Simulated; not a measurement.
**Convex hull of Ni–P**

Computed with DFT PBE, scalar-relativistic, plane waves, PAW. Settings: cutoff 420 eV, Γ-centred meshes spaced at most about 0.3 Å⁻¹, and about 0.25 Å⁻¹ or finer for metals (2π included), Gaussian smearing. No spin polarisation.

Formation energies are uncorrected and refer to the elements' standard structures at the same level. The references include black phosphorus.

All energies are static (0 K, no zero-point motion). For metals, differences of a few meV/atom aren't resolved. A magnetic state wasn't ruled out in cells without spin, among them Ni3P I-4, Ni12P5 I4/m, Ni2P P-62m, Ni5P4 P6_3mc, NiP Pbca and others. The reference form of P is held partly by dispersion forces, which this level lacks.

Database cells and invented structures were relaxed alike (other known phases may be missing); the table has the lowest at each composition. The Crystallography Open Database lists cells of Ni12P5, Ni5P4 in space groups or compositions that no row was matched to. With those missing, distances from the hull are lower bounds, and a phase on this hull needn't be on the true one. Materials Project cells can be hypothetical. The lowest database cell of P (-0.001) lies slightly below the reference, and the hull starts from that value.

```csv
phase,lowest structure,reached from,V (Å³/atom),ΔE_f (eV/atom),"above hull (eV/atom, at least)",gap on mesh (eV)
Ni3P,I-4 (No. 82),a Materials Project cell,11.0,-0.450,0.000,0.00
Ni12P5,I4/m (No. 87),a Materials Project cell,11.1,-0.487,0.000,0.00
Ni2P,P-62m (No. 189),a cell as deposited in COD,11.2,-0.489,0.001,0.00
Ni5P4,P6_3mc (No. 186),a Materials Project cell,12.2,-0.496,0.000,0.00
NiP,Pbca (No. 61),a cell as deposited in COD,12.8,-0.458,0.017,0.00
NiP2,Pa-3 (No. 205),a Materials Project cell,13.6,-0.411,0.000,0.00
NiP3,Im-3 (No. 204),a Materials Project cell,15.0,-0.337,0.000,0.00
```

On the hull of the phases computed: Ni3P, Ni12P5, Ni5P4, NiP2, NiP3. The deepest is Ni5P4 at -0.496 eV/atom. Within 10 meV/atom of the hull, too near to call: Ni2P.

NiP in this cell would release 17 meV/atom by parting into 75.0 % Ni5P4 + 25.0 % NiP2 (shares of atoms). It is a compound on record, and a margin this small is within the functional's error. Some candidate types were left out of the draw beforehand, so a known form may be missing.
